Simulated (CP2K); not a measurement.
**Zr under changes of volume**

One of the cells (23.719 Å³/atom); the others are scaled copies at fixed shape and fractional positions:

```xyz
1
Lattice="3.1350 0.0000 0.0000 -1.0450 2.9557 0.0000 -1.0450 -1.4779 2.5597" Properties=species:S:1:pos:R:3 pbc="T T T"
Zr    0.0000    0.0000    0.0000
```

This isn't the form of Zr at room conditions, which is hcp.

| Quantity | Value |
| --- | --- |
| Program | CP2K 2026.2 |
| Functional | PBEsol |
| Potentials or basis | POTENTIAL_UZH Zr GTH-PBE-q12; TZVP-MOLOPT-PBE-GTH basis |
| Density cutoff | 6123 eV |
| k mesh | 10 × 10 × 10 |
| Occupations | fermi-dirac, width 0.0259 eV |
| Spin | no spin polarisation |

```csv
volume (Å³/atom),energy over the lowest point (meV/atom),pressure (GPa)
22.296,0.00,-1.6
22.770,7.49,-3.5
23.245,20.52,-5.3
23.719,38.63,-6.8
24.193,60.93,-8.0
24.668,?,?
25.142,114.69,-10.1
```

Question: What does the run at 24.668 Å³/atom give?

Answer: Energy over the lowest point 86.42 meV/atom; pressure -9.1 GPa.

Worked out: A Birch-Murnaghan fit of order 3 (a polynomial in V^(-2/3)) to the other rows has its minimum at 22.03 Å³/atom, just outside them, with B0 = V·E''(V) = 120 GPa and B' = 6.9. It gives 86.43 meV/atom at 24.668 Å³/atom, against the run's 86.42, and -dE/dV = -9.1 GPa, against -9.1.

Energies are extrapolated to zero smearing.

Caveats: the potentials were made for another functional, which shifts forces and pressure; the basis of atomic orbitals isn't converged, which shifts pressures, moduli and gaps.

Time and hardware: 7 timed runs behind this (PBEsol single point) needed 37 to 45 s of wall time each (median 38 s), on one thread of AMD EPYC 9R45 (Zen 5). Launch command: `OMP_NUM_THREADS=1 cp2k.psmp -i zr_eos.inp -o zr_eos.out`. The hosts were shared with other jobs.
